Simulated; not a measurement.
Crystal: CaAs2Pd2.

```
CELL_PARAMETERS angstrom
-2.15490 2.15490 5.11336
2.15490 -2.15490 5.11336
2.15490 2.15490 -5.11336
ATOMIC_POSITIONS crystal
Pd 0.25000 0.75000 0.50000
Pd 0.75000 0.25000 0.50000
As 0.62025 0.62025 0.00000
As 0.37975 0.37975 0.00000
Ca 0.00000 0.00000 0.00000
```

The cell is a database's computed one.

* Program: an electronic-structure code
* Task: relaxation of cell and atoms
* Functional: PBEsol
* Potentials or basis: built-in PAW
* Cutoff: 420 eV (not typed: the program's choice for these potentials)
* k mesh: 9 × 9 × 9
* Occupations: fermi-dirac, width 0.05 eV
* Spin: no spin polarisation

At the start: volume 19.00 Å³/atom.

Question: Where does the relaxation end?

Answer: It ends after 5 steps and the volume is 18.53 Å³/atom (-2.5 %); space group I4/mmm (No. 139, to 0.05 Å).

Step by step:
```csv
step,energy change (eV),largest force (eV/Å),volume (Å³)
1,0.0000,0.2418,94.98
2,-0.0214,0.0428,92.12
3,-0.0223,0.0086,92.63
4,-0.0224,0.0044,92.63
5,-0.0220,0.0044,92.63
```

Final structure:
```cif
data_structure
_symmetry_space_group_name_H-M 'P 1'
_symmetry_Int_Tables_number 1
_cell_length_a 5.8992
_cell_length_b 5.8992
_cell_length_c 5.8992
_cell_angle_alpha 137.499
_cell_angle_beta 137.499
_cell_angle_gamma 61.672
_cell_volume 92.63
loop_
_atom_site_label
_atom_site_type_symbol
_atom_site_fract_x
_atom_site_fract_y
_atom_site_fract_z
_atom_site_occupancy
Pd1 Pd 0.25000 0.75000 0.50000 1
Pd2 Pd 0.75000 0.25000 0.50000 1
As1 As 0.62099 0.62099 0.00000 1
As2 As 0.37901 0.37901 0.00000 1
Ca1 Ca 0.00000 0.00000 0.00000 1
```

Caveat: the plane-wave basis is chosen anew once the cell has moved, so the energies of steps on either side of that aren't comparable; the PAW data sets come from PBE, with cores solved anew for the run's functional, which leaves a small shift of forces and pressure.

Run time: a run of the PBEsol cell relaxation behind this (5 atoms in its input) took 96 s on one thread of Intel Xeon at 2.3 GHz, with a peak memory of 0.61 GiB. Command: `dft run input.yaml --threads 1 --pin off --max-ram 3584MiB --backend cpu --events-out ev --progress --plain --runs-dir out`. The host was shared, so the time is rough. The program was a development build.
